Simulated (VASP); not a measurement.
# Cu₃N, band structure: which settings are enough?

Cu₃N, Pm-3m (no. 221), 4 atoms in the cell. RPBE; PAW potentials Cu, N (PBE set). VASP 6.6.1.

Wanted: band energies at the path's corners within 0.006 eV; smallest gap over path and mesh within 0.003 eV.

What the run is for: bands; Accuracy asked: tight; Route: fixed density (ICHARG 11).

Band energies at the path's corners: counted from the valence top.

POSCAR:
```
Cu3N
1.0
    3.8070000000      0.0000000000      0.0000000000
    0.0000000000      3.8070000000      0.0000000000
    0.0000000000      0.0000000000      3.8070000000
Cu N
3 1
Direct
    0.0000000000      0.0000000000      0.5000000000
    0.0000000000      0.5000000000      0.0000000000
    0.5000000000      0.0000000000      0.0000000000
    0.0000000000      0.0000000000      0.0000000000
```

The series start from Plane-wave cutoff (eV): 460; k-point mesh: 5 × 5 × 5; k points a path segment: 12; Electronic threshold (eV): 1e-6; Precision mode (PREC): Accurate; Bands in all (NBANDS): 33; Aspherical gradient terms in the spheres (LASPH): yes; Highest l that the mixer handles (LMAXMIX): 4. Each series keeps the choices made before it, and each single choice may use up half of a tolerance. Times cover all steps of a run.

## Plane-wave cutoff (eV)

| Plane-wave cutoff (eV) | Band energies at the path's corners, largest deviation (eV) | Smallest gap over path and mesh (eV) | Time (s) |
|---|---|---|---|
| 320 | 0.0386 | 0.1984 | 19 |
| 400 | 0.0092 | 0.2008 | 34 |
| 460 | 0.0012 | 0.2038 | 40 |
| 520 | 0.0002 | 0.2036 | 39 |
| 640 (reference) | 0.0000 | 0.2037 | 43 |

Chosen: 460, the loosest value from which every tighter one stays within half of the tolerance.

## k-point mesh

| k-point mesh | Band energies at the path's corners, largest deviation (eV) | Smallest gap over path and mesh (eV) | Time (s) |
|---|---|---|---|
| 3 × 3 × 3 | 0.0122 | 0.2089 | 32 |
| 4 × 4 × 4 | 0.0397 | 0.1635 | 36 |
| 5 × 5 × 5 | 0.0061 | 0.2038 | 40 |
| 6 × 6 × 6 | 0.0131 | 0.1868 | 43 |
| 7 × 7 × 7 (reference) | 0.0000 | 0.1982 | 42 |

Chosen: 7 × 7 × 7; the next looser run is off by more than half of the tolerance, so convergence isn't shown beyond this value.

## Electronic threshold (eV)

| Electronic threshold (eV) | Band energies at the path's corners, largest deviation (eV) | Smallest gap over path and mesh (eV) | Time (s) |
|---|---|---|---|
| 0.001 | 0.0045 | 0.1987 | 18 |
| 0.0001 | 0.0007 | 0.1975 | 19 |
| 1e-5 | 0.0006 | 0.1982 | 21 |
| 1e-6 | 0.0001 | 0.1982 | 26 |
| 1e-7 (reference) | 0.0000 | 0.1982 | 25 |

Chosen: 0.0001.

## Precision mode (PREC)

| Precision mode (PREC) | Band energies at the path's corners, largest deviation (eV) | Smallest gap over path and mesh (eV) | Time (s) |
|---|---|---|---|
| SingleN | 0.0067 | 0.1994 | 12 |
| Normal | 0.0002 | 0.1974 | 12 |
| Accurate (reference) | 0.0000 | 0.1975 | 19 |

Chosen: Normal.

## Bands in all (NBANDS)

| Bands in all (NBANDS) | Band energies at the path's corners, largest deviation (eV) | Smallest gap over path and mesh (eV) | Time (s) |
|---|---|---|---|
| 21 | 0.0011 | 0.1978 | 11 |
| 22 | 0.0004 | 0.1984 | 13 |
| 23 | 0.0014 | 0.1975 | 10 |
| 25 | 0.0014 | 0.1974 | 11 |
| 33 | 0.0011 | 0.1974 | 12 |
| 43 (reference) | 0.0000 | 0.1985 | 15 |

Chosen: 21.

## Aspherical gradient terms in the spheres (LASPH)

| Aspherical gradient terms in the spheres (LASPH) | Band energies at the path's corners, largest deviation (eV) | Smallest gap over path and mesh (eV) | Time (s) |
|---|---|---|---|
| yes | 0.0000 | 0.1978 | 11 |
| no | 0.0280 | 0.1847 | 8.5 |

Chosen: yes; no other choice that stays within half of the tolerance saves 30 % of the time.

## Highest l that the mixer handles (LMAXMIX)

| Highest l that the mixer handles (LMAXMIX) | Band energies at the path's corners, largest deviation (eV) | Smallest gap over path and mesh (eV) | Time (s) |
|---|---|---|---|
| 4 | 0.0000 | 0.1978 | 11 |
| 6 | 0.0000 | 0.1978 | 11 |

Chosen: 4.

Also changed on the way, by series that aren't shown: k points a path segment: 5.

## All choices together

| Input | Band energies at the path's corners, largest deviation (eV) | Smallest gap over path and mesh (eV) | Time (s) |
|---|---|---|---|
| the program's defaults (naive) | 0.0416 | 0.1572 | 16 |
| chosen settings | 0.0008 | 0.1978 | 11 |
| reference settings throughout | 0.0000 | 0.1982 | 128 |

The chosen settings stay within the tolerance of the reference run, but the reference itself isn't shown to be converged in: k-point mesh.

## The input

INCAR.step1:
```
SYSTEM = Cu3N
GGA = RP
ISMEAR = 0
SIGMA = 0.03
LWAVE = .FALSE.
LCHARG = .TRUE.
NBANDS = 21
PREC = Normal
LASPH = .TRUE.
LREAL = .FALSE.
ALGO = Normal
EDIFF = 1E-4
NELM = 120
GGA_COMPAT = .FALSE.
ENCUT = 460
EFERMI = MIDGAP
LMAXMIX = 4
```

INCAR.step2, as INCAR.step1 but for:
```
- LCHARG = .TRUE.
+ LCHARG = .FALSE.
+ ICHARG = 11
```

KPOINTS.step1:
```
Automatic mesh
0
Gamma
  7 7 7
  0 0 0
```

KPOINTS.step2:
```
path GXMGRX,MR
5
line-mode
reciprocal
 0.0000000000  0.0000000000  0.0000000000  G
 0.0000000000  0.5000000000  0.0000000000  X

 0.0000000000  0.5000000000  0.0000000000  X
 0.5000000000  0.5000000000  0.0000000000  M

 0.5000000000  0.5000000000  0.0000000000  M
 0.0000000000  0.0000000000  0.0000000000  G

 0.0000000000  0.0000000000  0.0000000000  G
 0.5000000000  0.5000000000  0.5000000000  R

 0.5000000000  0.5000000000  0.5000000000  R
 0.0000000000  0.5000000000  0.0000000000  X

 0.5000000000  0.5000000000  0.0000000000  M
 0.5000000000  0.5000000000  0.5000000000  R
```

Commands (each step's output is kept before the next begins):
```
cat potpaw_PBE.64/Cu/POTCAR potpaw_PBE.64/N/POTCAR > POTCAR
cp INCAR.step1 INCAR
cp KPOINTS.step1 KPOINTS
mpirun -np 1 vasp_std > vasp.out
cp INCAR.step2 INCAR
cp KPOINTS.step2 KPOINTS
mpirun -np 1 vasp_std > vasp.out
```

Limits: RPBE gaps are mostly well below measured ones.

The chosen input took VASP 6.6.1 11 s on 1 core (Intel Xeon 6975P-C (Granite Rapids)), a shared host.

## An input that fails: mixing far too strong

VASP's message: ERROR FEXCP: supplied Exchange-correletion table is too small, maximal index : 3900.

Changes against the starting input:
```
- NELM = 120
+ NELM = 50
+ IMIX = 1
+ AMIX = 1.5
+ BMIX = 0.0001
```
